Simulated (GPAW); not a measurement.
## RbAu in GPAW: convergence with convergence criteria

RbAu:

```
Au Rb
1.0
     4.09800    0.00000    0.00000
     0.00000    4.09800    0.00000
     0.00000    0.00000    4.09800
Au Rb
1 1
Cartesian
  0.0000 0.0000 0.0000
  2.0490 2.0490 2.0490
```

| Property | Result |
| --- | --- |
| Program | GPAW 26.7.0 |
| Task | convergence study |
| Functional | RPBE |
| Potentials or basis | the program's PAW data sets (release 1.2.1) made for this functional |
| Cutoff | 600 eV |
| Basis | pw |
| k mesh | 7 × 7 × 7 |
| Occupations | fermi-dirac, width 0.05 eV |
| Spin | no spin polarisation |

These are the settings of the first run; the series varies convergence criteria, with any setting tied to it.

Hardware: 1 thread of Arm Neoverse V1, with other jobs on the host.

```csv
convergence criteria,"energy less the tightest run, at zero smearing (meV/atom)",SCF cycles,CPU time (s),peak memory (GiB)
density=0.001 energy=0.01 eigenstates=0.0001,0.00,7,12,0.16
default,0.00,9,15,0.16
density=1e-05 energy=1e-05,0.00,10,17,0.16
density=1e-05 forces=0.0001,0.00,11,17,0.16
density=1e-06 energy=1e-06 eigenstates=1e-10,0.00,11,18,0.16
```

Against the tightest run, the energy stays within 1 meV/atom from density=0.001 energy=0.01 eigenstates=0.0001 on. The tightest run that finished is the yardstick and may itself not be fully converged.
